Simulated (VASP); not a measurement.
A calculation with VASP 6.6.1 of DyCu (native input, structure from a POSCAR):

INCAR

```
PREC = Accurate ; ENCUT = 520
EDIFF = 1E-6 ; ISMEAR = 0
SIGMA = 0.02 ; LREAL = F
LASPH = T ; NELM = 100
ALGO = Normal ; ISIF = 2
LWAVE = F ; LCHARG = T
ISPIN = 2 ; MAGMOM = 5 0.6
LORBIT = 11 ; LMAXMIX = 6
GGA = PS ; LELF = T
LVHAR = T ; NBANDS = 26
```

File KPOINTS:

```
Automatic mesh
0
Gamma
  8 8 8
```

The input POSCAR:

```
DyCu
3.46
    1.000000000000      0.000000000000      0.000000000000
    0.000000000000      1.000000000000      0.000000000000
    0.000000000000      0.000000000000      1.000000000000
Dy Cu
1 1
Direct
    0.5000000000      0.5000000000      0.5000000000
    0.0000000000      0.0000000000      0.0000000000
```

Potentials or basis: VASP PAW PBE potentials, release 64 (Dy, Cu).

Command:

```bash
$ cat potpaw_PBE.64/Dy/POTCAR potpaw_PBE.64/Cu/POTCAR > POTCAR
$ mpirun -np 1 vasp_std > vasp.out
```

Problem. Write the same calculation in another form: ASE script, structure typed inline.

Solution. As run:

File run.py:

```python
from ase import Atoms
from ase.calculators.vasp import Vasp
from ase.dft.bandgap import bandgap

atoms = Atoms(
    ['Dy', 'Cu'],
    cell=[[3.46, 0.0, 0.0], [0.0, 3.46, 0.0], [0.0, 0.0, 3.46]],
    scaled_positions=[[0.5, 0.5, 0.5], [0.0, 0.0, 0.0]],
    pbc=True,
)
atoms.set_initial_magnetic_moments([5.0, 0.6])
calc = Vasp(
    directory='calc',
    xc='pbesol',
    pp='PBE',
    setups={'base': 'minimal'},
    prec='Accurate',
    encut=520,
    ediff=1e-06,
    ismear=0,
    sigma=0.02,
    lreal=False,
    lasph=True,
    nelm=100,
    algo='Normal',
    isif=2,
    lwave=False,
    lcharg=True,
    ispin=2,
    lorbit=11,
    lmaxmix=6,
    lelf=True,
    lvhar=True,
    kpts=[8, 8, 8],
    gamma=True,
    nbands=26,
)
atoms.calc = calc

print('energy (eV):', atoms.get_potential_energy())
print('free energy (eV):', atoms.get_potential_energy(force_consistent=True))
print('forces (eV/A):')
print(atoms.get_forces())
print('stress (eV/A^3, Voigt):', atoms.get_stress())
print('Fermi level (eV):', calc.get_fermi_level())
print('moment (muB):', atoms.get_magnetic_moment())
print('site moments (muB):', atoms.get_magnetic_moments())
gap, top, bottom = bandgap(calc)
print('band gap (eV):', gap, 'from (spin, k, band)', top, 'to', bottom)
```

Potentials or basis: VASP PAW PBE potentials, release 64 (Dy, Cu).

The run is started by

```console
$ python run.py
```

Both were run:

|  | native input, structure from a POSCAR | ASE script, structure typed inline |
| --- | --- | --- |
| Pressure | -2.3 GPa | -2.3 GPa |
| Band gap on the k mesh | none (metal or under the smearing width) | none (metal or under the smearing width) |
| Net moment | 4.79 μB per cell | 4.79 μB per cell |
| Site moments | Dy +4.64; Cu +0.01 μB | Dy +4.64; Cu +0.01 μB |
| Valence electrons inside the program's atomic spheres | Dy 17.74; Cu 9.94 | Dy 17.74; Cu 9.94 |

Keys that steer only the numerical path or the files written may differ.

Caveat: the magnetic or orbital state may not be the lowest; the PAW data sets were made with another functional, which shifts forces and pressure a little; spin-orbit coupling is left out, which moves the levels of the heavy elements; without U or exact exchange the f levels are misplaced, which can close gaps and shift moments and volumes.

Two timed runs behind this (PBEsol single point; inputs of 2 atoms) took 1.7 min of wall time each, on one MPI rank of Intel Xeon Platinum 8488C (Sapphire Rapids). The hosts were shared, so the times are rough.
